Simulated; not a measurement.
MnRh: the effect of functional

The system is MnRh.

```xyz
2
Lattice="2.7973 0.0000 0.0000 0.0000 2.7973 0.0000 0.0000 0.0000 3.5836" Properties=species:S:1:pos:R:3 pbc="T T T"
Rh    1.3987    1.3987    1.7918
Mn    0.0000    0.0000    0.0000
```

The cell isn't the ideal one: volume scaled by 1.02.

Alike in all runs:

* Program: an electronic-structure code
* Task: single point
* Potentials or basis: all-electron LAPW, scalar-relativistic
* Cutoff: 269 eV (chosen from the basis error)
* Basis error allowed: 0.001 eV/atom
* k mesh: 10 × 10 × 8
* Occupations: fermi-dirac, width 0.05 eV
* Spin: collinear spin, ferromagnetic start
* Starting moments: [0.6, 4.0] μB

```csv
functional,pressure (GPa),moment (μB)
LDA,-19.1,3.23
PBEsol,?,?
r2SCAN,0.6,4.03
```

Problem. What does the run with functional PBEsol give?

Solution. Pressure -11.5 GPa; moment 3.39 μB.

Run times: 3 timed runs behind this (inputs of 2 atoms) took 23 to 56 s of wall time each, on 2 threads of Intel Xeon Platinum 8488C (Sapphire Rapids). The hosts were shared, so the times are rough. The program was a development build.
